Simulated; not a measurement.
Crystal: CsI.

```
Cs I
1.0
     4.56670    0.00000    0.00000
     0.00000    4.56670    0.00000
     0.00000    0.00000    4.56670
Cs I
1 1
Direct
  0.00000 0.00000 0.00000
  0.50000 0.50000 0.50000
```

* Program: an electronic-structure code
* Task: relaxation of cell and atoms
* Functional: revPBE
* Dispersion: D4
* Potentials or basis: all-electron LAPW, scalar-relativistic
* Basis error allowed: 0.001 eV/atom
* k mesh: 6 × 6 × 6
* Occupations: fermi-dirac, width 0.05 eV
* Spin: no spin polarisation

At the start: volume 47.62 Å³/atom.

**Question.** How do energy, volume and symmetry change on relaxing?

**Answer.** Over 5 steps the energy falls by 7.4 meV/atom and the volume is 51.00 Å³/atom (+7.1 %); space group Pm-3m (No. 221, to 0.05 Å).

Step by step:
| step | energy change (eV) | largest force (eV/Å) | volume (Å³) |
| --- | --- | --- | --- |
| 1 | 0.0000 | 0.0000 | 95.24 |
| 2 | -0.0078 | 0.0000 | 97.27 |
| 3 | -0.0148 | 0.0000 | 101.45 |
| 4 | -0.0149 | 0.0000 | 102.01 |
| 5 | -0.0149 | 0.0000 | 102.01 |

Final structure:
```
Cs I
1.0
     4.67244    0.00000    0.00000
     0.00000    4.67244    0.00000
     0.00000    0.00000    4.67244
Cs I
1 1
Cartesian
  0.0000 0.0000 0.0000
  2.3362 2.3362 2.3362
```

Timing: the revPBE+D4 cell relaxation behind this (2 atoms in its input) took 13 s on one thread of Arm Neoverse V2, with a peak memory of 0.26 GiB. Launch command: `dft run input.yaml --threads 1 --pin off --max-ram 3072MiB --backend cpu --events-out ev --progress --plain --runs-dir out`. The host was shared, and the program was a development build.
